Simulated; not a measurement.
TiSe2:

```
CELL_PARAMETERS angstrom
3.53600 0.00000 0.00000
-1.76800 3.06227 0.00000
0.00000 0.00000 6.00400
ATOMIC_POSITIONS crystal
Se 0.66667 0.33333 0.74480
Se 0.33333 0.66667 0.25520
Ti 0.00000 0.00000 0.00000
```

| Quantity | Value |
| --- | --- |
| Program | unnamed code |
| Task | relaxation of cell and atoms |
| Functional | PBE |
| Potentials or basis | built-in PAW |
| Cutoff | 420 eV (not typed: the program's choice for these potentials) |
| k mesh | 9 × 9 × 5 |
| Occupations | fermi-dirac, width 0.05 eV |
| Spin | no spin polarisation |

At the start: volume 21.67 Å³/atom.

Task: How do energy, volume and symmetry change on relaxing?

Result: It ends after 11 steps and the volume is 24.40 Å³/atom (+12.6 %); space group P-3m1 (No. 164, to 0.05 Å).

Step by step:
| step | energy change (eV) | largest force (eV/Å) | volume (Å³) |
| --- | --- | --- | --- |
| 1 | 0.0000 | 0.0719 | 65.01 |
| 2 | -0.0181 | 0.0944 | 68.92 |
| 3 | -0.0263 | 0.0726 | 70.05 |
| 4 | -0.0280 | 0.0013 | 71.05 |
| 5 | -0.0282 | 0.0047 | 71.53 |
| 6 | -0.0282 | 0.0008 | 71.66 |
| 7 | -0.0297 | 0.0011 | 71.66 |
| 8 | -0.0300 | 0.0009 | 72.38 |
| 9 | -0.0301 | 0.0019 | 73.00 |
| 10 | -0.0301 | 0.0003 | 73.20 |
| 11 | -0.0302 | 0.0003 | 73.20 |

Final structure:
```
Se Ti
1.0
     3.54207    0.00000    0.00000
    -1.77103    3.06752    0.00000
     0.00000    0.00000    6.73655
Se Ti
2 1
Direct
  0.66667 0.33333 0.77037
  0.33333 0.66667 0.22963
  0.00000 0.00000 0.00000
```

Caveat: the plane-wave basis is chosen anew once the cell has moved, so the energies of steps on either side of that aren't comparable; this functional lacks dispersion, which binds the layers, so the pressure and a relaxed spacing across them are unreliable; the volume moved by +13 % from the deposited cell, more than functionals usually miss.

Cost: the PBE cell relaxation behind this (3 atoms in its input) took 2 min of wall time on 2 threads of Intel Xeon at 2.5 GHz (Skylake/Cascade Lake), with a peak memory of 0.45 GiB. The command was `dft run input.yaml --threads 2 --pin off --max-ram 5632MiB --backend cpu --events-out ev --progress --plain --runs-dir out`. The host was shared with other jobs. The program was a development build.
